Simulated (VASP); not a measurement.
Write the native input for VASP 6.6.1 that does the following.

```
Task                   : relaxation of cell and atoms
Functional             : PBE
Potentials or basis    : VASP PAW PBE potentials, release 64 (Si, O)
Cutoff                 : 600 eV
k mesh                 : 7 × 7 × 6
Occupations            : gaussian, width 0.02 eV
Spin                   : no spin polarisation
Further INCAR settings : ALGO = Fast; EDIFF = 1e-06; IBRION = 2; EDIFFG = -0.005; NSW = 80; ISIF = 3
```

The structure of SiO2 lies in POSCAR:

```
SiO2
1.0
    4.9165578000      0.0000000000      0.0000000000
   -2.4582789000      4.2578640000      0.0000000000
    0.0000000000      0.0000000000      5.4316253000
Si O
3 6
Direct
    0.0000000000      0.4687982300      0.3333333300
    0.5312017700      0.5312017700      0.0000000000
    0.4687982300      0.0000000000      0.6666666700
    0.1445383600      0.7314397900      0.5478196000
    0.5869014300      0.8554616400      0.8811529300
    0.2685602100      0.4130985700      0.2144862700
    0.4130985700      0.2685602100      0.7855137300
    0.8554616400      0.5869014300      0.1188470700
    0.7314397900      0.1445383600      0.4521804000
```

The cell comes from a database or a generator and needn't be the stable form of this composition.

These files were run (other wordings do the same):

INCAR

```
  PREC = Accurate
  ENCUT = 600
  EDIFF = 1E-6
  ISMEAR = 0
  SIGMA = 0.02
  LREAL = F
  LASPH = T
  NELM = 120
  ALGO = Fast
  ISIF = 3
  LWAVE = F
  LCHARG = F
  GGA = PE
  IBRION = 2
  NSW = 80
  EDIFFG = -0.005
  KPAR = 4
```

KPOINTS

```
Automatic mesh
0
Gamma
  7 7 6
```

Potentials or basis: VASP PAW PBE potentials, release 64 (Si, O).

Run with:

```console
$ cat potpaw_PBE.64/Si/POTCAR potpaw_PBE.64/O/POTCAR > POTCAR
$ mpirun -np 4 vasp_std > vasp.out
```

It gave:

```json
{
  "Relaxed volume": "13.38 Å³/atom",
  "Relaxed cell": "a = 5.023 Å, b = 5.023 Å, c = 5.510 Å, α = 90.00°, β = 90.00°, γ = 120.00°",
  "Space group after relaxing (to 0.05 Å)": "P3_221 (No. 154)",
  "Energy gained by relaxing": "7.4 meV/atom",
  "Ionic steps": "29",
  "Pressure after relaxing": "0.0 GPa",
  "Largest force after relaxing": "0.003 eV/Å",
  "Band gap on the k mesh": "5.69 eV, indirect (least direct gap 6.02 eV)"
}
```

Caveat: an odd mesh through Γ misses points on the zone boundary, where band edges often lie.

Wall time 6 min on 4 MPI ranks on Intel(R) Xeon(R) Platinum 8559C (Emerald Rapids) (shared host), peak memory 0.35 GiB a rank.
